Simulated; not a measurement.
Runs of the program on CrB2. The structure is hexagonal, space group P6/mmm (No. 191). Conventional cell: a = 2.970 Å, b = 2.970 Å, c = 3.070 Å, α = 90.00°, β = 90.00°, γ = 120.00°. Cr (site symmetry 6/mmm) has 12 B at 2.30 Å as nearest neighbours. Around B (site symmetry -6m2) lie 3 B at 1.71 Å.

```csv
task,level,U,cell,k mesh,hubbard projectors,double counting,points for each segment of the path,mesh quality,gap on the mesh (eV),pressure (GPa),moment (μB),relaxed volume (Å³/atom)
relaxation of cell and atoms,BLYP+D4,-,relaxed,10 × 10 × 9,-,-,-,not flagged,-,0.0,(a),7.42
projected density of states,PBEsol+U,Cr d U = 2 eV,as given,10 × 10 × 9,ortho-atomic (the default),fll (the default),-,not flagged,none,0.9,2.15,-
band structure,HSE03,-,as given,5 × 5 × 5,-,-,4,coarse,none,-,2.15,-
relaxation of cell and atoms,LDA,-,relaxed,10 × 10 × 9,-,-,-,not flagged,-,0.0,0.24,7.15
relaxation of cell and atoms,HSE06,-,relaxed,6 × 6 × 6,-,-,-,coarse,none,-,(b),8.00
```

Alike in all rows: potentials or basis built-in PAW; spin collinear, ferromagnetic start; cutoff (eV) 420; smearing fermi-dirac 0.05 eV.

Task: Estimate the missing entries.

Result: (a) 1.02; (b) 2.44.

Caveats: some runs use coarse meshes; the PAW data sets come from PBE, with cores solved anew for the run's functional, which leaves a small shift of forces and pressure; a cell with one magnetic atom can't hold antiferromagnetic order, which such compounds often take (some runs); the plane-wave basis is chosen anew once the cell has moved, so the energies of steps on either side of that aren't comparable (some runs); the magnetic or orbital state may not be the lowest (some runs); the potentials were made for another functional, which shifts forces and pressure (some runs); the U is typed as a test and isn't derived for this compound (some runs); the density of states is complete only up to the lowest level of the last band computed (some runs).

A k mesh can miss the band edges.

A gap of «none» marks a metal or a gap under the smearing width.

Not every run made on this cell is shown here.

Timing: 5 timed runs behind this (inputs of 3 atoms) took 7.7 s to 3.3 min of wall time each (median 51 s), on 2 threads of various AMD EPYC, Arm Neoverse and Intel Xeon processors, plus one NVIDIA H100 GPU for one of the runs. For example: LDA cell relaxation, 7.7 s on 2 threads; BLYP+D4 cell relaxation, 12 s on 2 threads; HSE03 band structure, 1.9 min on 2 threads; HSE06 cell relaxation, 3.3 min on one NVIDIA H100 GPU, with 2 threads. This isn't a like-for-like benchmark. The hosts were shared, so the times are rough. The program was a development build.
